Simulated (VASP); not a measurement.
Here is a VASP 6.6.1 calculation.

The input INCAR:

```
SYSTEM = MoRu
ALGO = Normal
EDIFF = 1E-7
ENCUT = 520
GGA = PE
ISIF = 2
ISMEAR = -1
LASPH = .True.
LCHARG = .True.
LELF = .True.
LREAL = .False.
LVHAR = .True.
LWAVE = .False.
NBANDS = 21
NELM = 60
PREC = Accurate
SIGMA = 0.05
```

The input KPOINTS:

```
k-points
0
Gamma
  11 11 6
  0 0 0
```

The input POSCAR:

```
MoRu
1.0
    2.7774147960      0.0000000000      0.0000000000
   -1.3887073980      2.4053117702      0.0000000000
    0.0000000000      0.0000000000      4.4637070000
Ru Mo
1 1
Direct
    0.3381550000      0.6589560000      0.5070890000
    0.6659950000      0.3421060000     -0.0060540000
```

Potentials or basis: VASP PAW PBE potentials, release 64 (Ru_pv, Mo_sv).

Run with:

```sh
$ cat potpaw_PBE.64/Ru_pv/POTCAR potpaw_PBE.64/Mo_sv/POTCAR > POTCAR
$ mpirun -np 1 vasp_std > vasp.out
```

Problem. Estimate the largest force.

Solution. 0.243 eV/Å.

Problem. What does it give for the pressure?

Solution. -1.8 GPa.

Forces in eV/Å, atoms in the order of the input:
```
Ru  -0.085  0.098 -0.205
Mo   0.085 -0.098  0.205
```

Timing: the PBE single point behind this (2 atoms in its input) took 2.3 min of wall time on one MPI rank of Intel Xeon Platinum 8488C (Sapphire Rapids). The host was shared, so the time is rough.
